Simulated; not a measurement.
**A run on Zr₃O that went wrong**

Intended: Zr₃O, PBE, plane waves and PAW. The input:

```yaml
crystal:
  lattice:
    - [5.6172009101, 0.0, 0.0]
    - [-2.8086004551, 4.8646386863, 0.0]
    - [0.0, 0.0, 5.185]
  atoms:
    - { symbol: Zr, position: [0.3333, 0.0, 0.0] }
    - { symbol: Zr, position: [0.3333, 0.3333, 0.5] }
    - { symbol: Zr, position: [0.0, 0.3333, 0.0] }
    - { symbol: Zr, position: [0.6667, 0.0, 0.5] }
    - { symbol: Zr, position: [0.6667, 0.6667, 0.0] }
    - { symbol: Zr, position: [0.0, 0.6667, 0.5] }
    - { symbol: O, position: [0.3333333333, 0.6666666667, 0.25] }
    - { symbol: O, position: [0.6666666667, 0.3333333333, 0.75] }
basis:
  ecutwfc: 420
kpoints:
  mp_grid: { grid: [6, 6, 8] }
hamiltonian:
  xc: gga
scf:
  occupations: { method: gaussian, width: 0.1 }
output:
  forces: true
  stress: true
  eigenvalues: true
```

Command:

```bash
dft run input.yaml --threads 2 --pin off --max-ram 5120MiB --backend cpu --events-out ev --progress --plain --runs-dir out
```

The program printed:

```text
Error: YAML parse error: error: line 20 column 7: hamiltonian.xc: unknown variant `gga`, expected one of `lda`, `lda-pw`, `pw92`, `pbe`, `pbesol`, `rpbe`, `revpbe`, `blyp`, `pbe0`, `revpbe0`, `b3lyp`, `b3lyp5`, `hse06`, `wpbeh`, `hiss`, `lc_wpbe`, `cam_b3lyp`, `hf`, `r2scan`, `r2scanh`, `r2scan0`, `r2scan50`
  --> <input>:20:7
   |
18 |   mp_grid: { grid: [6, 6, 8] }
19 | hamiltonian:
20 |   xc: gga
   |       ^ hamiltonian.xc: unknown variant `gga`, expected one of `lda`, `lda-pw`, `pw92`, `pbe`, `pbesol`, `rpbe`, `revpbe`, `blyp`, `pbe0`, `revpbe0`, `b3lyp`, `b3lyp5`, `hse06`, `wpbeh`, `hiss`, `lc_wpbe`, `cam_b3lyp`, `hf`, `r2scan`, `r2scanh`, `r2scan0`, `r2scan50`
21 | scf:
22 |   occupations: { method: gaussian, width: 0.1 }
   |
```

Problem. What is wrong, and how is it cured?

Solution. The fault is a functional's name that the program doesn't know. The name isn't in the program's list. The cure is a listed name.

The change to the input:

```diff
 hamiltonian:
-  xc: gga
+  xc: pbe
```

The mended run converges, with a pressure of 1.87 GPa, a largest force of 0.465 eV/Å.

The mended run took 25 s on 2 threads of Intel(R) Xeon(R) Processor @ 2.50GHz (Skylake/Cascade Lake), on a shared host, peak memory 0.52 GiB.